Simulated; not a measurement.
Crystal: YN.

```
Y N
1.0
     0.00000    2.64799    2.64799
     2.64799    0.00000    2.64799
     2.64799    2.64799    0.00000
Y N
1 1
Direct
  0.00000 0.00000 0.00000
  0.25000 0.25000 0.25000
```

The cell comes from a database or a generator and needn't be the stable form of this composition.

Base run:

| Item | Value |
| --- | --- |
| Program | unnamed code |
| Functional | r2SCAN0 |
| Potentials or basis | built-in PAW |
| Cutoff | 500 eV |
| Density cutoff | 2000 eV |
| k mesh | 5 × 5 × 5 |
| Occupations | fermi-dirac, width 0.05 eV |
| Spin | no spin polarisation |

Its results: band gap on the k mesh 4.20 eV, indirect (least direct gap 4.52 eV).

The run is repeated on the same cell with these changes: functional from r2SCAN0 to r2SCAN50. What comes out?

Band gap on the k mesh 5.81 eV, indirect (least direct gap 6.25 eV).

Caveats: the k mesh misses the band edges, so the gap on the mesh is wider than the one along the path.

Not every run made on this cell is shown here.

Wall times with 2 atoms in the input: r2SCAN0 band structure, 28 s; r2SCAN50 band structure, 29 s. They ran on one NVIDIA H100 GPU, with 2 threads of AMD EPYC 7R13 (Zen 3). The times give a sense of scale, and aren't a controlled comparison. The hosts were shared, so the times are rough. The program was a development build.
